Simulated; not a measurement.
# Fe: how the settings move a single-point run

Question: which choices in the input matter for Fe?

Method: reference: DFT, PBEsol, PAW with the program's default frozen-core files, scalar-relativistic.

### 1 The starting structure

Symmetry: P-1, No. 2, triclinic system. Conventional cell: a = 2.415 Å, b = 2.647 Å, c = 4.273 Å, α = 89.96°, β = 89.90°, γ = 63.01°. Fe (site symmetry 1) has 12 Fe at 2.42 to 2.69 Å as nearest neighbours.

Coordinates:

```cif
data_structure
_symmetry_space_group_name_H-M 'P 1'
_symmetry_Int_Tables_number 1
_cell_length_a 2.4154
_cell_length_b 2.6470
_cell_length_c 4.2731
_cell_angle_alpha 89.958
_cell_angle_beta 89.903
_cell_angle_gamma 63.011
_cell_volume 24.34
loop_
_atom_site_label
_atom_site_type_symbol
_atom_site_fract_x
_atom_site_fract_y
_atom_site_fract_z
_atom_site_occupancy
Fe1 Fe 0.86300 0.77052 0.75000 1
Fe2 Fe 0.13700 0.22948 0.25000 1
```

### 2 Reference

Input file input.yaml:

```yaml
crystal:
  lattice:
    - [2.4153734936, 0.0, 0.0]
    - [1.2012560615, 2.3586740141, 0.0]
    - [0.0072576999, -0.0001609533, 4.2730867543]
  atoms:
    - { symbol: Fe, position: [0.86300463, 0.77051534, 0.7500009], spin: 2.5, spin_axis: [1.0, 0.0, 0.0] }
    - { symbol: Fe, position: [0.13699537, 0.22948466, 0.2499991], spin: 2.5, spin_axis: [1.0, 0.0, 0.0] }
magnetization:
  noncollinear: true
  spin_spiral: { q: [-0.25, -0.25, 0.0] }
kpoints:
  mp_grid: { grid: [12, 11, 6] }
scf:
  occupations: { method: fermi_dirac, width: 0.05 }
  lower_state_search: "off"
hamiltonian:
  xc: pbesol
  pseudopotentials: { kind: paw }
output:
  eigenvalues: false
```

Command:

```sh
$ dft run input.yaml --threads 2 --pin off --max-ram 4096MiB --backend cpu --events-out ev --progress --plain --runs-dir out
```

The main lines of its log:

```text
[...]
Basis set: ecut = 420 eV, 467 PW (Γ)
[...]
k-points: 398 of 792
[...]
SCF iter   1: F=—  HF=-8897.084320 eV  |F-HF|=—  |Δ(HF+E_count)|=         —  Δρ=7.72e-2  dr2=8.45e-1  dr2_m=8.85e-2  ethr=2.64e-3  |M|=4.29e0 ∫|m|=4.52e0 μB  |m|>n=0.0e0 m-floor=0.0e0 τ_xc=1.8e-2 mc-row=0.0e0  β_m=0.30  ⟨swp⟩=1.0  Hψ=89143  notcnv=0
preconditioner: auto → none  [metal: Δε(μ)=0.001 eV  Ē_g=4.228 eV  σ=0.050 eV  W_gap=0.00  n_scr=4 (ndim 8)  ℏωp=30.1 eV  f_vac=0.000  D(μ)=3.14/eV (n_scr^D=40)]
SCF iter   2: F=—  HF=-8897.033895 eV  |F-HF|=—  |Δ(HF+E_count)|=   5.04e-2  Δρ=2.50e-2  dr2=1.89e-2  dr2_m=4.35e-2  ethr=2.64e-3  |M|=4.40e0 ∫|m|=4.65e0 μB  |m|>n=0.0e0 m-floor=0.0e0 τ_xc=1.8e-2 mc-row=0.0e0  β_m=1.00  ⟨swp⟩=3.0  Hψ=28017  notcnv=0  defer=1
[...]
SCF iter  23: F=—  HF=-8897.142665 eV  |F-HF|=—  |Δ(HF+E_count)|=   1.62e-6  Δρ=3.94e-5  dr2=1.86e-7  dr2_m=9.35e-8  ethr=3.59e-9  |M|=4.39e0 ∫|m|=4.84e0 μB  |m|>n=0.0e0 m-floor=0.0e0 τ_xc=4.2e-2 mc-row=0.0e0  β_m=0.80  ⟨swp⟩=2.2  Hψ=30376  notcnv=0  defer=182
SCF iter  24: F=-8897.142665 eV  HF=-8897.142665 eV  |F-HF|=5.29e-9  |Δ(HF+E_count)|=   2.09e-9  Δρ=1.65e-5  dr2=1.07e-8  dr2_m=1.77e-8  ethr=3.13e-10  |M|=4.39e0 ∫|m|=4.84e0 μB  |m|>n=0.0e0 m-floor=0.0e0 τ_xc=4.2e-2 mc-row=0.0e0  ⟨swp⟩=3.0  Hψ=43087  notcnv=0
[...]
SCF converged after 24 iterations
Magnetization: |M| = 4.3928 μB,  M = (+4.3928, +0.0003, +0.0000) μB
[...]
Free energy (F): -8897.142665 eV
[...]
E sigma→0 (E₀):  -8897.130956 eV
[...]
Fermi energy:    17.176634 eV
[...]
```

Wall time 2.8 min (2 threads of Arm Neoverse V1, shared host); peak memory 0.87 GiB.

### 3 Changing settings: mp_grid.grid [6, 5, 3]

input.yaml: that of step 2 with these lines changed.

```diff
@@ -12,3 +12,3 @@
 kpoints:
-  mp_grid: { grid: [12, 11, 6] }
+  mp_grid: { grid: [6, 5, 3] }
 scf:
```

Command:

```sh
$ dft run input.yaml --threads 2 --pin off --max-ram 4096MiB --backend cpu --events-out ev --progress --plain --runs-dir out
```

What it wrote, cut to the lines that bear on the results:

```text
settings of this run that can trade accuracy for cost: output.eigenvalues: false. Do not mix this run's numbers with those of runs without the same settings; the input reference describes each key
[...]
Pseudopotentials: kind: paw
Pseudopotential: Fe, paw, valence charge 16, recommended cutoff 420 eV (normal)
Functional definition: PBEsol
[...]
Crystal: 2 atoms, lattice volume = 24.344 Å³
Basis set: ecut = 420 eV, 467 PW (Γ)
Bands: 40, of which v1, the nominal top of the filled ones, is band 32 counted from 1 (31 counted from 0)
Symmetry: 1 space group operations
k-points: 46 of 90
Spin spiral: q = (-0.25, -0.25, 0) of the reciprocal vectors; moments are told in the frame that turns with it, a site's in that at the site
[...]
Starting moments: Σ|m| = 5 μB on 2 of 2 sites
[...]
SCF iter   1: F=—  HF=-8897.091613 eV  |F-HF|=—  |Δ(HF+E_count)|=         —  Δρ=7.64e-2  dr2=8.31e-1  dr2_m=8.68e-2  ethr=2.60e-3  |M|=4.29e0 ∫|m|=4.52e0 μB  |m|>n=0.0e0 m-floor=0.0e0 τ_xc=1.8e-2 mc-row=0.0e0  β_m=0.30  ⟨swp⟩=1.0  Hψ=10286  notcnv=0
[...]
spin-set hold released at iteration 5 (site moments contracting): the magnetisation degrees of freedom join the quasi-Newton model from the next iteration; the mixer history was flushed
[...]
SCF iter  31: F=-8897.150782 eV  HF=-8897.150782 eV  |F-HF|=5.36e-9  |Δ(HF+E_count)|=   1.63e-7  Δρ=1.18e-5  dr2=9.15e-9  dr2_m=9.09e-9  ethr=2.39e-10  |M|=4.29e0 ∫|m|=4.80e0 μB  |m|>n=0.0e0 m-floor=0.0e0 τ_xc=4.2e-2 mc-row=0.0e0  ⟨swp⟩=3.6  Hψ=4386  notcnv=0
[...]
SCF converged after 31 iterations
Magnetization: |M| = 4.2863 μB,  M = (+4.2863, -0.0001, +0.0000) μB
Absolute magnetization: 4.8017 μB (∫|m|, with the PAW one-centre terms)
  site 0: m = (+2.2335, -0.5080, +0.0000) μB, |m| = 2.2905 μB  (R = 1.00 Å)
  site 1: m = (+2.2335, +0.5079, +0.0000) μB, |m| = 2.2905 μB  (R = 1.00 Å)
Free energy (F): -8897.150782 eV
[...]
E sigma→0 (E₀):  -8897.138183 eV
Entropy (-TS):   -0.025198 eV (-12.599 meV/atom)
Fermi energy:    17.193064 eV
[...]
settings of this run that can trade accuracy for cost: output.eigenvalues: false. Do not mix this run's numbers with those of runs without the same settings; the input reference describes each key
```

It took 27 s on 2 threads of Arm Neoverse V1, shared host; peak memory 0.36 GiB.

Changing the k-point mesh moves the energy by -4.1 meV/atom. The energy is not variational in the mesh, so the sign tells nothing. Cost: 31 SCF cycles against 24, 27 s against 2.8 min. The variant is not converged in its settings.

### 4 All runs together

| run | ending | energy change | abs. moment (μB) | cycles | time |
| --- | --- | --- | --- | --- | --- |
| reference | converged | 0 | 4.85 | 24 | 2.8 min |
| 1: mp_grid.grid [6, 5, 3] | converged | -4.1 meV/atom | 4.80 | 31 | 27 s |

Residual by cycle in the longest SCF loop of each run; runs are numbered as in the table. The quantity is the density residual dr2, in eV.

| cycle | reference | run 1 |
| --- | --- | --- |
| 1 | 0.845 | 0.831 |
| 4 | 3.5e-4 | 5.3e-4 |
| 6 | 0.00205 | 0.566 |
| 9 | 5.7e-5 | 4.7e-5 |
| 12 | 0.00515 | 8.6e-4 |
| 15 | 8.9e-4 | 7.8e-6 |
| 17 | 1.2e-5 | 7.2e-6 |
| 20 | 9.5e-6 | 1.4e-6 |
| 23 | 1.9e-7 | 2.1e-4 |
| 26 | - | 7.1e-5 |
| 28 | - | 6.9e-6 |
| 31 | - | 9.1e-9 |

Changing the k-point mesh moves the energy by -4.1 meV/atom. Sampling errors of the energy have no fixed sign. Cost: 31 SCF cycles against 24, 27 s against 2.8 min.
